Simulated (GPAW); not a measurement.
Crystal: CaHBr.

```xyz
6
Lattice="3.8580 0.0000 0.0000 0.0000 3.8580 0.0000 0.0000 0.0000 7.9110" Properties=species:S:1:pos:R:3 pbc="T T T"
Br    1.9290    0.0000    2.6106
Br    0.0000    1.9290    5.3004
Ca    1.9290    0.0000    6.8035
Ca    0.0000    1.9290    1.1075
H     1.9290    1.9290    0.0000
H     0.0000    0.0000    0.0000
```

```yaml
Program: GPAW 26.7.0
Task: single point
Functional: PBE
Potentials_or_basis: GPAW PAW data sets (gpaw-data 1.2.1)
Cutoff: 600 eV
Basis: pw
k_mesh: 7 × 7 × 4
Occupations: fermi-dirac, width 0.05 eV
Spin: no spin polarisation
```

On this cell: pressure 1.5 GPa; largest force 1.157 eV/Å; band gap on the k mesh 3.81 eV, indirect (least direct gap 4.09 eV).

The same run follows on a disturbed copy (atoms moved at random, drawn with an rms of 0.05 Å):

```xyz
6
Lattice="3.8580 0.0000 0.0000 0.0000 3.8580 0.0000 0.0000 0.0000 7.9110" Properties=species:S:1:pos:R:3 pbc="T T T"
Br    1.9091    0.0004    2.6509
Br    0.0162    1.9466    5.2838
Ca    1.9101    0.0246    6.8411
Ca   -0.0177    1.9664    1.1178
H     1.9363    1.9238    0.0347
H    -0.0573   -0.0078   -0.0199
```

Q: What does the disturbed cell give?

A: The energy moves by +13.7 meV/atom; pressure 1.5 GPa; largest force 1.393 eV/Å; band gap on the k mesh 3.73 eV, indirect (least direct gap 4.01 eV).

Forces in eV/Å, atoms in the order of the input:
```
Br   0.003  0.029 -0.674
Br  -0.039 -0.009  0.684
Ca  -0.078 -0.085 -1.388
Ca   0.044 -0.166  1.269
H   -0.105  0.101 -0.038
H    0.175  0.130  0.147
```

Stress tensor (GPa, compression positive):
```
 1.75  0.00  0.20
 0.00  1.49 -0.04
 0.20 -0.04  1.27
```

Caveats: an odd mesh through Γ misses points on the zone boundary, where band edges often lie; forces of over 1 eV/Å show positions far from the minimum, so gaps and moduli don't describe the material at rest (some runs).

Time and hardware: of two timed runs behind this (PBE single point; inputs of 6 atoms), the shorter needed 72 s of wall time and the longer 3.8 min, on one thread of Arm Neoverse V2. The hosts were shared with other jobs, which can slow a run.
